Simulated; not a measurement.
# SrO: levels along high-symmetry lines

```
Sr O
1.0
     0.00000    2.56980    2.56980
     2.56980    0.00000    2.56980
     2.56980    2.56980    0.00000
Sr O
1 1
Direct
  0.00000 0.00000 0.00000
  0.50000 0.50000 0.50000
```

Atoms are numbered in the order listed.

The cell comes from COD entry 1100027, which wasn't checked; take it as a given geometry. It is an old determination, and later ones may differ.

Level of theory: DFT, r2SCAN, all-electron LAPW, scalar-relativistic.

Settings: a Γ-centred 8×8×8 k mesh, Fermi–Dirac smearing of 0.03 eV, basis error target 0.5 meV/atom, no spin polarisation.

Points in fractions of the reciprocal vectors of this cell: Γ (0, 0, 0), X (0.5, 0, 0.5), U (0.625, 0.25, 0.625), K (0.375, 0.375, 0.75), L (0.5, 0.5, 0.5), W (0.5, 0.25, 0.75). The path joins them by straight lines in the order Γ–X–U–K–Γ–L–W–X; legs that retrace an earlier one aren't tabulated. Energies are in eV from the top of the valence band.

Problem. Is there a gap, and where are the band edges?

Solution. 3.79 eV, indirect from Γ to X (0.5, 0, 0.5).

Problem. List the levels between -20 and 6.5 eV at the symmetry points.

Solution. 
Γ: -16.01, -14.35 (×3), 0.00 (×3), 4.68
X: -16.00, -15.31, -14.72 (×2), -0.39, -0.07 (×2), 3.79
U: -16.61, -15.15, -14.62, -14.12, -0.91, -0.55, -0.43, 5.32
K: -16.61, -15.15, -14.62, -14.12, -0.91, -0.55, -0.43, 5.32
L: -17.33, -14.43 (×2), -13.38, -2.09, -1.10 (×2)
W: -16.56, -15.02 (×2), -13.92, -1.10, -0.40 (×2)

Timing: the run behind this (2 atoms in its input) took 8.8 s on one thread (processor not recorded). The program was a development build.
